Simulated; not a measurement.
MgF2 (Imma) from a database of computed structures was relaxed with 3 functionals, cell and atoms free, the symmetry of the start kept (meshes: PBE 8×8×8, r2SCAN 8×8×8, PBEsol 8×8×8). No spin polarisation and no zero-point or thermal motion.

The r2SCAN result:
```cif
data_structure
_symmetry_space_group_name_H-M 'Imma'
_symmetry_Int_Tables_number 74
_cell_length_a 3.8595
_cell_length_b 6.3356
_cell_length_c 8.8505
_cell_angle_alpha 90.000
_cell_angle_beta 90.000
_cell_angle_gamma 90.000
_cell_volume 216.41
loop_
_atom_site_label
_atom_site_type_symbol
_atom_site_symmetry_multiplicity
_atom_site_Wyckoff_symbol
_atom_site_fract_x
_atom_site_fract_y
_atom_site_fract_z
_atom_site_occupancy
Mg1 Mg 4 e 0.50000 0.75000 0.11132 1
F1 F 4 e 0.00000 0.25000 0.83787 1
F2 F 4 b 0.50000 0.50000 0.00000 1
```

It is orthorhombic, Imma (No. 74); conventional cell a = 3.859 Å, b = 6.336 Å, c = 8.850 Å, 18.03 Å³ an atom. Mg has 5 F at 1.87–2.01 Å; F has 3 Mg at 1.98–2.01 Å; F has 2 Mg at 1.87 Å.

Q: Order the functionals by the relaxed volume, smallest first.
A. PBE
B. r2SCAN
C. PBEsol

A: B (18.03 Å³/atom), C (18.28 Å³/atom), A (18.77 Å³/atom).

Q: How does the cell change with PBEsol?

A: a = 3.875 Å, b = 6.355 Å, c = 8.906 Å; the volume differs by +1.3 % from r2SCAN's. Mg is surrounded by 5 F at 1.87–2.01 Å; F is surrounded by 3 Mg at 1.99–2.01 Å; F is surrounded by 2 Mg at 1.87 Å.

Q: How does the cell change with PBE?

A: a = 3.918 Å, b = 6.404 Å, c = 8.978 Å; the volume differs by +4.1 % from r2SCAN's. Mg is surrounded by 5 F at 1.89–2.03 Å; F is surrounded by 3 Mg at 2.01–2.03 Å; F is surrounded by 2 Mg at 1.89 Å.

Wall times with 6 atoms in the input: PBE band structure, 4.7 s; PBEsol relaxation, 23 s; r2SCAN relaxation, 29 s; PBE relaxation, 31 s. They ran on 4 threads of Intel Xeon Platinum 8488C (Sapphire Rapids). Launch command: `dft run input.yaml --threads 4 --pin off --max-ram 6451MiB --backend cpu --events-out ev --progress --plain --runs-dir out`. This isn't a like-for-like benchmark. The hosts were shared with other jobs. The program was a development build.
